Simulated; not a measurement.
Input and command of a calculation (plane waves; scalar-relativistic PAW potentials unless the input names others):

```yaml
crystal:
  lattice:
    - [5.1876162009, 0.0, 0.0]
    - [0.0, 6.6533029865, 0.0]
    - [0.0, 0.0, 4.5141611977]
  atoms:
    - { symbol: Cr, position: [0.1766152735, 0.5598121398, 0.3418554524] }
    - { symbol: Cr, position: [0.6766152735, 0.9401878602, 0.1581445476] }
    - { symbol: Cr, position: [0.8233847265, 0.0598121398, 0.6581445476] }
    - { symbol: Cr, position: [0.3233847265, 0.4401878602, 0.8418554524] }
    - { symbol: Cr, position: [0.8233847265, 0.4401878602, 0.6581445476] }
    - { symbol: Cr, position: [0.3233847265, 0.0598121398, 0.8418554524] }
    - { symbol: Cr, position: [0.1766152735, 0.9401878602, 0.3418554524] }
    - { symbol: Cr, position: [0.6766152735, 0.5598121398, 0.1581445476] }
    - { symbol: Cr, position: [0.0296848491, 0.75, 0.8417561724] }
    - { symbol: Cr, position: [0.5296848491, 0.75, 0.6582438276] }
    - { symbol: Cr, position: [0.9703151509, 0.25, 0.1582438276] }
    - { symbol: Cr, position: [0.4703151509, 0.25, 0.3417561724] }
    - { symbol: C, position: [0.3730910358, 0.75, 0.067448007] }
    - { symbol: C, position: [0.8730910358, 0.75, 0.432551993] }
    - { symbol: C, position: [0.6269089642, 0.25, 0.932551993] }
    - { symbol: C, position: [0.1269089642, 0.25, 0.567448007] }
basis:
  ecutwfc: 420
kpoints:
  mp_grid: { grid: [8, 6, 8] }
hamiltonian:
  xc: pbe
  pseudopotentials: { kind: nc }
scf:
  occupations: { method: gaussian, width: 0.1 }
  max_iter: 100
output:
  forces: true
  eigenvalues: true
  stress: true
magnetization:
  spin_polarized: true
  spin_orbit: true
```

```bash
dft run input.yaml --threads 4 --pin off --max-ram 10240MiB --backend cpu --events-out ev --progress --plain --runs-dir out
```

Problem. What will the program do with this input?

Solution. The program refuses it, because of spin-orbit coupling on scalar files and without noncollinear: true (magnetization: not typed → {"spin_polarized": true, "spin_orbit": true}; hamiltonian.pseudopotentials: not typed → {"kind": "nc"}). Without those keys it is accepted.

Abridged log:
```
Error: 2 input errors — fix all and re-run
  1. inconsistent input (magnetization.spin_orbit, magnetization.noncollinear): true requires noncollinear: true — spin–orbit coupling acts on 2-spinor wavefunctions; set both flags
  2. inconsistent input (magnetization.spin_orbit, hamiltonian.pseudopotentials.kind): true requires a fully-relativistic hamiltonian.pseudopotentials.kind (nc_fr or paw_fr), or kind: all_electron without datasets and paw, which then solves Dirac's equation on LAPW. paw_fr resolves this project's PAW files (source: dft) by j as it reads them
```